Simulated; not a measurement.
Here is a calculation.

The input input.yaml:

```yaml
crystal:
  lattice:
    - [3.232, 0.0, 0.0]
    - [-1.616, 2.798994105, 0.0]
    - [0.0, 0.0, 5.147]
  atoms:
    - { symbol: Zr, position: [0.6666666667, 0.3333333333, 0.75] }
    - { symbol: Zr, position: [0.3333333333, 0.6666666667, 0.25] }
hamiltonian:
  xc: pbesol
  pseudopotentials: { kind: paw }
kpoints:
  mp_grid: { grid: [9, 9, 5] }
scf:
  occupations: { method: fermi_dirac, width: 0.05 }
output:
  forces: true
  stress: true
  eigenvalues: true
relax:
  f_tol: 0.01
  max_steps: 40
  cell: { stress_tol: 0.05, p_target: 30.0 }
```

Potentials or basis: built-in PAW.

The run is started by

```console
$ dft run input.yaml --threads 2 --pin off --max-ram 5632MiB --backend cpu --events-out ev --progress --plain --runs-dir out
```

Q: Predict the relaxed volume.

A: 18.10 Å³/atom.

Q: Predict the band gap on the k mesh.

A: None (metal or under the smearing width).

The path:
```
step  energy change (eV)  largest force (eV/Å)  volume (Å³)
   1              0.0000                0.0000        46.56
   2              0.1703                0.0000        40.14
   3              0.8710                0.0000        35.26
   4              0.6640                0.0000        36.27
   5              0.6732                0.0000        36.22
   6              0.6785                0.0000        36.19
   7              0.6792                0.0000        36.19
```

Caveat: the volume moved by over 15 %; the plane-wave basis is chosen anew once the cell has moved, so the energies of steps on either side of that aren't comparable; the PAW data sets come from PBE, with cores solved anew for the run's functional, which leaves a small shift of forces and pressure.

Run time: the PBEsol cell relaxation behind this (2 atoms in its input) needed 2.2 s of wall time on 2 threads of AMD EPYC 9R45 (Zen 5), with a peak memory of 0.4 GiB. The host was shared, and the program was a development build.
